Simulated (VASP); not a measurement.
# A VASP 6.6.1 single-point calculation on CsI

INCAR

```
LWAVE = .FALSE.
PREC = Accurate
SIGMA = 0.1
LREAL = .FALSE.
LCHARG = .FALSE.
NBANDS = 15
IBRION = -1
EDIFF = 1E-7
ISMEAR = -5
GGA = PE
IVDW = 10
NSW = 0
LASPH = .TRUE.
NELM = 120
ENCUT = 520
ISYM = 3
ISIF = 2
```

KPOINTS

```
KPOINTS created by Atomic Simulation Environment
0
Gamma
6 6 6
0 0 0
```

POSCAR

```
Cs I
 1.0000000000000000
     4.6080831758790817   -0.0000000000000000    0.0000000000000000
    -0.0000000000000000    4.6080831758790817    0.0000000000000000
    -0.0000000000000000    0.0000000000000000    4.6080831758790817
 Cs  I
   1   1
Cartesian
 -0.0000000000000000  0.0000000000000000  0.0000000000000000
  2.3040415879395404  2.3040415879395404  2.3040415879395404
```

The recommended PBE PAW datasets give the neutral cell 16 valence electrons.

Command

```
mpirun -np 1 vasp_std
```

OSZICAR

```
N       E                     dE             d eps       ncg     rms          rms(c)
DAV:   1     0.840922852229E+02    0.84092E+02   -0.60440E+03   600   0.871E+02
DAV:   2     0.146836824374E+01   -0.82624E+02   -0.76268E+02   867   0.141E+02
DAV:   3    -0.549093084798E+01   -0.69593E+01   -0.69384E+01   810   0.449E+01
DAV:   4    -0.558162861468E+01   -0.90698E-01   -0.90690E-01   763   0.628E+00
DAV:   5    -0.558240050804E+01   -0.77189E-03   -0.77188E-03   826   0.556E-01
```

Standard output (part)

```
POSCAR found type information on POSCAR CsI
 POSCAR found :  2 types and       2 ions
 LDA part: xc-table for (Slater+PW92), standard interpolation
 POSCAR, INCAR and KPOINTS ok, starting setup
 WAVECAR not read
 entering main loop
|                     _     ____    _    _    _____     _                     |
|                    | |   | |_) | | |  | | | |  __    | |                    |
|                    |_|   |  _ <  | |  | | | | |_ |   |_|                    |
|                     _    | |_) | | |__| | | |__| |    _                     |
|     internal error in CHECK_FULL_KPOINTS: KPOINTS_FULL not properly         |
|     initialised                                                             |
|     If you are not a developer, you should not encounter this problem.      |
|     Please submit a bug report.                                             |
```

VASP stopped with an error.

The run took about 9.8 s on one core of a shared host (Intel Xeon Platinum 8488C) and held 0.17 GiB at most.
